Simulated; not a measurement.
# FeSi2: equation of state

The task here is to estimate one member of a computed series from the others.

Program: an electronic-structure code. Level of theory: DFT PBEsol, scalar-relativistic. These are calculated values, not measurements.

**The system as given**

Symmetry: P4/mmm, No. 123, tetragonal system. The conventional cell has a = 2.684 Å, b = 2.684 Å, c = 5.128 Å, α = 90.00°, β = 90.00°, γ = 90.00°. Around Fe (site symmetry 4/mmm) lie 8 Si at 2.35 Å and 4 Fe at 2.68 Å. Around Si (site symmetry 4mm) lie 4 Fe at 2.35 Å and 6 Si at 2.36 to 2.77 Å.

As a file:

```
Fe Si
1.0
     2.68400    0.00000    0.00000
     0.00000    2.68400    0.00000
     0.00000    0.00000    5.12800
Fe Si
1 2
Direct
  0.00000 0.00000 0.00000
  0.50000 0.50000 0.27000
  0.50000 0.50000 0.73000
```

Atoms are numbered in the order of the input: Fe1, Si2, Si3.

The first run:

The input, input.yaml:

```yaml
crystal:
  lattice:
    - [2.6292091158, 0.0, 0.0]
    - [0.0, 2.6292091158, 0.0]
    - [0.0, 0.0, 5.0233175655]
  atoms:
    - { symbol: Fe, position: [0.0, 0.0, 0.0], spin: 3.0 }
    - { symbol: Si, position: [0.5, 0.5, 0.27] }
    - { symbol: Si, position: [0.5, 0.5, 0.73] }
magnetization:
  spin_polarized: true
kpoints:
  mp_grid: { grid: [14, 14, 7] }
  band_path:
    path:
      - [0.0, 0.0, 0.0]
      - [0.0, 0.5, 0.0]
      - [0.5, 0.5, 0.0]
      - [0.0, 0.0, 0.0]
      - [0.0, 0.0, 0.5]
      - [0.0, 0.5, 0.5]
      - [0.5, 0.5, 0.5]
      - [0.0, 0.0, 0.5]
      - [0.0, 0.5, 0.0]
    npoints: 5
scf:
  occupations: { method: fermi_dirac, width: 0.08 }
hamiltonian:
  xc: pbesol
  pseudopotentials: { kind: all_electron, lapw: { basis_error: 0.0005 } }
output:
  forces: true
  stress: true
  eigenvalues: true
```

The run is started by

```bash
> dft run input.yaml --threads 1 --pin off --max-ram 6144MiB --backend cpu --events-out ev --progress --plain --runs-dir out
```

Among the steps run: Volume × 0.94, LAPW; Volume × 0.94, PAW; Volume × 0.94, crystal datasets; Volume × 0.98, LAPW; Volume × 0.98, PAW; Volume × 0.98, crystal datasets; Volume × 1.01, LAPW; Volume × 1.01, PAW; Volume × 1.01, crystal datasets; Volume × 1.04, LAPW; Volume × 1.04, PAW; Volume × 1.04, crystal datasets.

One of the session's tables, all rows but one given; the rest of the session is left out.

It belongs to the step «Fits». 

```
          method  volume (Å³/atom)  largest force (eV/Å)
            LAPW            11.575                 0.600
            LAPW            12.068                     ?
            LAPW            12.437                 0.206
            LAPW            12.806                 0.065
             PAW            11.575                 0.598
             PAW            12.068                 0.362
             PAW            12.437                 0.205
             PAW            12.806                 0.065
crystal datasets            11.575                 0.601
crystal datasets            12.068                 0.364
crystal datasets            12.437                 0.207
crystal datasets            12.806                 0.066
```

**Question.** Estimate the row for LAPW, 12.068.

**Answer.** largest force (eV/Å): 0.363. In the column «largest force (eV/Å)» it lies between PAW, 12.068 (0.362) and crystal datasets, 12.068 (0.364).

To keep in mind: Warnings in the runs' records: seeded moment not kept, crystal datasets made.

Run times: 12 timed runs behind this (inputs of 3 atoms) took 22 s to 2.6 min of wall time each (median 53 s), on one thread of Arm Neoverse V1. The hosts were shared, and the program was a development build.
